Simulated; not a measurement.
The system is EuZn2Sb2.

```
Eu Sb Zn
1.0
     4.51087    0.00000    0.00000
    -2.25543    3.90652    0.00000
     0.00000    0.00000    7.52255
Eu Sb Zn
1 2 2
Direct
  0.00000 0.00000 0.00000
  0.33333 0.66667 0.26743
  0.66667 0.33333 0.73257
  0.33333 0.66667 0.63850
  0.66667 0.33333 0.36150
```

The cell is a database's computed one.

Base run:

| Item | Value |
| --- | --- |
| Program | unnamed code |
| Functional | PBEsol |
| Potentials or basis | built-in PAW |
| Cutoff | 420 eV |
| Density cutoff | 1680 eV |
| k mesh | 5 × 5 × 3 |
| Occupations | fermi-dirac, width 0.05 eV |
| Spin | non-collinear spin, ferromagnetic start, spin-orbit coupling |
| Starting moments | [[4.041, 4.041, 4.041], [0.0, 0.0, 0.0], [0.0, 0.0, 0.0], [0.0, 0.0, 0.0], [0.0, 0.0, 0.0]] μB |

Its results: band gap on the k mesh none (metal or under the smearing width); pressure -2.1 GPa; net moment 6.89 μB per cell; largest force 0.077 eV/Å.

Problem. The run is repeated on the same cell with these changes: functional from PBEsol to r2SCAN; cutoff from 420 eV to 500 eV; density cutoff from 1680 eV to 2000 eV. What comes out?

Solution. Band gap on the k mesh none (metal or under the smearing width); pressure -0.2 GPa; net moment 6.91 μB per cell; largest force 0.028 eV/Å.

Caveats: a cell with one magnetic atom can't hold antiferromagnetic order, which such compounds often take; without U or exact exchange the f levels are misplaced, which can close gaps and shift moments and volumes; the PAW data sets come from PBE, with cores solved anew for the run's functional, which leaves a small shift of forces and pressure; the magnetic or orbital state may not be the lowest (some runs).

Not every run made on this cell is shown here.

Wall time of the runs with 5 atoms in the input: PBEsol band structure with spin-orbit coupling, 3.6 min on 2 threads of AMD EPYC 9R45 (Zen 5); r2SCAN band structure with spin-orbit coupling, 7.2 min on 2 threads of Intel Xeon Platinum 8488C (Sapphire Rapids). Launch command: `dft run input.yaml --threads 2 --pin off --max-ram 5632MiB --backend cpu --events-out ev --progress --plain --runs-dir out`. This isn't a like-for-like benchmark. The hosts were shared with other jobs. The program was a development build.
